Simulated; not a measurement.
Sensitivity of the gradients in Ca₂HN to the input

This input was run with an electronic-structure code:

```yaml
crystal:
  lattice:
    - [0.0, 5.0441211402, 5.0441211402]
    - [5.0441211402, 0.0, 5.0441211402]
    - [5.0441211402, 5.0441211402, 0.0]
  atoms:
    - { symbol: Ca, position: [0.88696276, 0.33911172, 0.88696276] }
    - { symbol: Ca, position: [0.36303724, 0.36303724, 0.91088828] }
    - { symbol: Ca, position: [0.36303724, 0.36303724, 0.36303724] }
    - { symbol: Ca, position: [0.91088828, 0.36303724, 0.36303724] }
    - { symbol: Ca, position: [0.88696276, 0.88696276, 0.88696276] }
    - { symbol: Ca, position: [0.33911172, 0.88696276, 0.88696276] }
    - { symbol: Ca, position: [0.88696276, 0.88696276, 0.33911172] }
    - { symbol: Ca, position: [0.36303724, 0.91088828, 0.36303724] }
    - { symbol: H, position: [0.625, 0.625, 0.625] }
    - { symbol: H, position: [0.125, 0.625, 0.625] }
    - { symbol: H, position: [0.625, 0.625, 0.125] }
    - { symbol: H, position: [0.625, 0.125, 0.625] }
    - { symbol: "N", position: [0.125, 0.125, 0.125] }
    - { symbol: "N", position: [0.625, 0.125, 0.125] }
    - { symbol: "N", position: [0.125, 0.125, 0.625] }
    - { symbol: "N", position: [0.125, 0.625, 0.125] }
kpoints:
  mp_grid: { grid: [5, 5, 5] }
scf:
  occupations: { method: fermi_dirac, width: 0.05 }
  eigensolver: { kind: davidson }
hamiltonian:
  xc: rpbe
  pseudopotentials: { kind: paw, frozen_core: stored }
  dispersion: d3bjatm
output:
  forces: true
  stress: true
  populations: true
  efg:
    quadrupole_moments_barn: { Ca: -0.0408, H: 0.00285783, "N": 0.02044 }
```

It converged. Of its output the block on the nuclei alone is shown, without the SCF iterations, energies, forces and stress (one atom of each set):

```
--- PAW observables at the nuclei: V_zz in 10²¹ V/m², potentials from the cell's mean, atoms counted from 1 ---
  atom   1  Ca V_zz =    +2.717904   η = 0.0000   by run symmetry: allowed   C_q = -2.6813 MHz
            electrostatic potential = -2214.539618 V   contact ρ = none
  atom   9  H  V_zz =    -0.011622   η = 0.0000   by run symmetry: allowed   C_q = -0.0008 MHz
            electrostatic potential = -42.511134 V   contact ρ = none
  atom  13  N  V_zz =    -0.970528   η = 0.0000   by run symmetry: allowed   C_q = -0.4797 MHz
            electrostatic potential = -515.052995 V   contact ρ = none
```

(1) Can these gradients be trusted, and how do they compare with a run on standard settings?

Results:

(1) They agree with the standard run. Against the standard input the change is `hamiltonian.dispersion`: not typed → d3bjatm; `scf.eigensolver.kind`: not typed → davidson; `hamiltonian.xc`: pbe → rpbe. A site carries the number of its first atom; V_zz in 10²¹ V/m².

| site | atom | V_zz standard | η standard | V_zz here | η here |
| --- | --- | --- | --- | --- | --- |
| Ca | 1 | 2.75 | 0.00 | 2.72 | 0.00 |
| N | 13 | -1.00 | 0.00 | -0.97 | 0.00 |

No V_zz moves by more than 0.03. In per cent, |V_zz| changes by -1 on Ca, -3 on N (all sites that start above 0.5). Sites with |V_zz| of 0.02 or less aren't listed. The dispersion term itself leaves the density as it is. At these positions the changed run has forces up to 0.3 eV/Å, so its atoms aren't at their own equilibrium. Its pressure is -14 GPa, against 0 GPa in the reference run. SCF iterations: 7 and 9.

Run times: of two timed runs behind this (inputs of 16 atoms), the shorter needed 7.4 s of wall time and the longer 14 s, on one thread of Intel Xeon 6975P-C (Granite Rapids). Launch command: `dft run input.yaml --threads 1 --pin off --max-ram 3072MiB --backend cpu --events-out ev --progress --plain --runs-dir out`. The hosts were shared, and the program was a development build.
